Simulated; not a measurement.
**SiO₂: frozen normal mode**

Theory: DFT PBE, scalar-relativistic, plane waves, PAW. The runs took a 420 eV cutoff, a Γ-centred 6×6×6 mesh and Gaussian smearing (0.05 eV). No spin polarisation. Energies are free energies at this smearing, counted from the undisturbed cell; pressure is positive in compression.

Zero of the scan (relaxed at this level; this form isn't the usual structure):

```yaml
crystal:
  lattice:
    - [-2.51337, 2.51337, 3.68939]
    - [2.51337, -2.51337, 3.68939]
    - [2.51337, 2.51337, -3.68939]
  atoms:
    - { symbol: Si, position: [0.00000, 0.00000, 0.00000] }
    - { symbol: Si, position: [0.75000, 0.25000, 0.50000] }
    - { symbol: O, position: [0.96701, 0.62500, 0.84201] }
    - { symbol: O, position: [0.37500, 0.21701, 0.34201] }
    - { symbol: O, position: [0.78299, 0.12500, 0.15799] }
    - { symbol: O, position: [0.87500, 0.03299, 0.65799] }
```

A zone-centre mode of this cell is frozen in: each atom moves by x times its row below, so x is the largest displacement.
```
atom ux uy uz
 Si1  -0.080   0.061   0.000
 Si2   0.092   0.041   0.000
  O3  -0.067   0.488   0.094
  O4   0.056  -0.578   0.814
  O5  -0.067   0.488  -0.094
  O6   0.056  -0.578  -0.814
```

| x (Å) | ΔE (meV/cell) |
| --- | --- |
| -0.1200 | 19.2 |
| -0.0600 | 4.6 |
| 0.0000 | 0.0 |
| 0.0150 | 0.3 |
| 0.0300 | 1.1 |
| 0.0450 | 2.5 |
| 0.0750 | 7.2 |
| 0.0900 | 10.5 |
| 0.1050 | 14.4 |

Predict the pressure (GPa) at each point.

```tsv
x (Å)	pressure (GPa)
-0.1200	-0.6
-0.0600	-0.1
0.0000	0.0
0.0150	0.0
0.0300	0.0
0.0450	-0.1
0.0750	-0.2
0.0900	-0.3
0.1050	-0.5
```

Timing: 9 of the runs behind this (PBE single point; inputs of 6 atoms) took 4.7 to 9.2 s of wall time each (median 9.2 s), on 1 to 2 threads of Arm Neoverse V2. Launch command of the longest: `dft run input.yaml --threads 2 --pin off --max-ram 5120MiB --backend cpu --events-out ev --progress --plain --runs-dir out`. The hosts were shared with other jobs. The program was a development build.
